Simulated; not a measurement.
# CsCdCl₃: course of a relaxation

Level of theory: DFT r2SCAN, scalar-relativistic, plane waves, PAW. (500 eV cutoff, 6×6×6 k-mesh, Gaussian smearing of 0.02 eV, no spin polarisation)

What was changed: relaxed at 20 GPa.

Other phases may be more stable at this pressure.

Command:

```bash
dft run input.yaml --threads 1 --pin off --max-ram 2560MiB --backend cpu --events-out ev --progress --plain --runs-dir out
```

Input:

```yaml
crystal:
  lattice:
    - [4.8200685669, 0.0, 0.0]
    - [0.0, 4.8200685669, 0.0]
    - [0.0, 0.0, 4.8200685669]
  atoms:
    - { symbol: Cs, position: [0.0, 0.0, 0.0] }
    - { symbol: Cd, position: [0.5, 0.5, 0.5] }
    - { symbol: Cl, position: [0.0, 0.5, 0.5] }
    - { symbol: Cl, position: [0.5, 0.0, 0.5] }
    - { symbol: Cl, position: [0.5, 0.5, 0.0] }
basis:
  ecutwfc: 500
kpoints:
  mp_grid: { grid: [6, 6, 6] }
hamiltonian:
  xc: r2scan
scf:
  occupations: { method: gaussian, width: 0.02 }
output:
  forces: true
  stress: true
  eigenvalues: true
relax:
  adjacent_minimum: "off"
  f_tol: 0.008
  max_steps: 50
  cell: { stress_tol: 0.08, p_target: 20.0 }
```

F is the free energy. Steps run on the plane waves of an earlier cell, but the last one, and at times one on the way, on a freshly chosen basis, so a repeated geometry can differ a little in energy. The relaxation lowers the enthalpy F + PV at the target pressure, so F itself can rise.

Steps:

| step | F − F(1) (eV) | largest force component (eV/Å) | V (Å³/atom) | P (GPa) |
| --- | --- | --- | --- | --- |
| 1 | 0.0000 | 0.000 | 22.397 | 17.50 |
| 2 | 0.4511 | 0.000 | 21.652 | 21.45 |
| 3 | 0.2785 | 0.000 | 21.919 | 19.96 |
| 4 | 0.2789 | 0.000 | 21.919 | 19.95 |

Relaxed structure:

```yaml
crystal:
  lattice:
    - [4.78555, 0.00000, 0.00000]
    - [0.00000, 4.78555, 0.00000]
    - [0.00000, 0.00000, 4.78555]
  atoms:
    - { symbol: Cs, position: [0.00000, 0.00000, 0.00000] }
    - { symbol: Cd, position: [0.50000, 0.50000, 0.50000] }
    - { symbol: Cl, position: [0.00000, 0.50000, 0.50000] }
    - { symbol: Cl, position: [0.50000, 0.00000, 0.50000] }
    - { symbol: Cl, position: [0.50000, 0.50000, 0.00000] }
```

It takes space group Pm-3m (No. 221, cubic). The conventional cell has a = 4.786 Å, b = 4.786 Å, c = 4.786 Å, α = 90.00°, β = 90.00°, γ = 90.00°. Cs (site symmetry m-3m) has 12 Cl at 3.38 Å as nearest neighbours. Cd (site symmetry m-3m) is surrounded by 6 Cl at 2.39 Å. Cl (site symmetry 4/mmm) has 2 Cd at 2.39 Å as nearest neighbours.

The run converged. Time: 41 s on 1 thread of Arm Neoverse V1, on a shared host, peak memory 0.61 GiB.